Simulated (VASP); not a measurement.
**YC2: single point with PBE**

YC2:

```
CELL_PARAMETERS angstrom
3.67689 0.00000 0.00000
0.00000 3.67689 0.00000
1.83844 -1.83844 3.09703
ATOMIC_POSITIONS crystal
Y 0.00000 0.00000 0.00000
C 0.60496 0.39504 0.79007
C 0.39504 0.60496 0.20993
```

The cell isn't the ideal one: bulk in the cell of the (0 0 1) plane.

```yaml
Program: VASP 6.6.1
Task: single point
Functional: PBE
Potentials_or_basis: VASP PAW PBE potentials, release 64 (Y_sv, C)
Cutoff: 520 eV
k_mesh: 9 × 9 × 11
Occupations: gaussian, width 0.1 eV
Spin: no spin polarisation
```

| Property | Result |
| --- | --- |
| Pressure | 0.1 GPa |
| Largest force | 0.093 eV/Å |
| Band gap on the k mesh | none (metal or under the smearing width) |

Forces in eV/Å, atoms in the order of the input:
```
Y    0.000  0.000  0.000
C   -0.001  0.001 -0.093
C    0.001 -0.001  0.093
```

Stress tensor (GPa, compression positive):
```
-0.03  0.07 -0.05
 0.07 -0.03  0.05
-0.05  0.05  0.33
```

Levels at points of the mesh, in eV from the Fermi level:
```tsv
k point	band 7	band 8	band 9	band 10	band 11	band 12
(0.00, 0.00, 0.00)	-4.87	-3.29	-3.29	-0.52	-0.52	0.45
```

It took 15 min on 1 thread of AMD EPYC 7R43 64-Core Processor (Zen 3), on a shared host, peak memory 0.4 GiB.
